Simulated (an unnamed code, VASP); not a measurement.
This is a calculation of CuO (Tenorite) for VASP 6.6.1.

File INCAR:

```
SYSTEM = CuO
ALGO = Normal
EDIFF = 1E-6
ENCUT = 520
GGA = CA
ISIF = 2
ISMEAR = -1
LASPH = .True.
LCHARG = .False.
LREAL = .False.
LWAVE = .False.
NBANDS = 25
NELM = 60
PREC = Accurate
SIGMA = 0.05
```

KPOINTS

```
k-points
0
Gamma
  10 10 5
  0 0 0
```

Contents of POSCAR:

```
CuO
1.0
    2.3129616560     -1.6902431073      0.0000000000
    2.3129616560      1.6902431073      0.0000000000
   -0.8489238166      0.0000000000      4.9910572484
Cu O
2 2
Direct
    0.4968000000      0.0032000000      0.5000000000
    0.0032000000      0.4968000000      0.0000000000
    0.4056000000      0.5714000000      0.7537000000
    0.5714000000      0.4056000000      0.2537000000
```

Potentials or basis: VASP PAW LDA potentials, release 64 (Cu, O).

Run with:

```console
$ cat potpaw_LDA.64/Cu/POTCAR potpaw_LDA.64/O/POTCAR > POTCAR
$ mpirun -np 1 vasp_std > vasp.out
```

**Question.** Translate it to the unnamed code. Potentials there: all-electron LAPW, scalar-relativistic.

**Answer.** As run (the cutoff follows the program's own potentials):

Contents of input.yaml:

```yaml
crystal:
  lattice:
    - [2.312961656, -1.6902431073, 0.0]
    - [2.312961656, 1.6902431073, 0.0]
    - [-0.8489238166, 0.0, 4.9910572484]
  atoms:
    - { symbol: Cu, position: [0.4968, 0.0032, 0.5] }
    - { symbol: Cu, position: [0.0032, 0.4968, 0.0] }
    - { symbol: O, position: [0.4056, 0.5714, 0.7537] }
    - { symbol: O, position: [0.5714, 0.4056, 0.2537] }
kpoints:
  mp_grid: { grid: [10, 10, 5] }
scf:
  occupations: { method: fermi_dirac, width: 0.05 }
hamiltonian:
  xc: lda
  pseudopotentials: { kind: all_electron, lapw: { basis_error: 0.002 } }
output:
  forces: true
  stress: true
  eigenvalues: true
```

Potentials or basis: all-electron LAPW, scalar-relativistic.

Run with:

```bash
$ dft run input.yaml --threads 2 --pin off --max-ram 6144MiB --backend cpu --events-out ev --progress --plain --runs-dir out
```

Both were run:

|  | VASP | unnamed code | unnamed code less VASP |
| --- | --- | --- | --- |
| gap on the k mesh at the Fermi level (eV) | none | none | - |
| pressure (GPa) | -1.4 | -2.1 | -0.74 |
| largest component of the traceless stress (GPa) | 1.59 | 1.95 | +0.360 |
| rms of the force components (eV/Å) | 0.473 | 0.465 | -0.0076 |

Atom by atom the forces differ by 0.021 eV/Å (rms over components). A gap of «none» marks a metal or a gap that the smearing closes. The unnamed code ran all-electron here, so the differences hold the error of VASP's frozen core and of both bases.

Caveats: the run has no spin polarisation; semilocal functionals often make such compounds metallic where correlation or magnetic order opens a gap, which also shifts bond lengths.

Time and hardware:

|  | VASP | unnamed code |
| --- | --- | --- |
| wall time | not given | 83 s |
| run on | 1 core | 2 threads |
| processor | AMD EPYC 9R45 (Zen 5) | AMD EPYC 7R43 (Zen 3) |
| launch command | `mpirun -np 1 vasp_std > vasp.out` | `dft run input.yaml --threads 2 --pin off --max-ram 6144MiB --backend cpu --events-out ev --progress --plain --runs-dir out` |

Each run was timed once on a shared host, so it is rough. A time includes anything else that the run computed. The unnamed code was a development build.
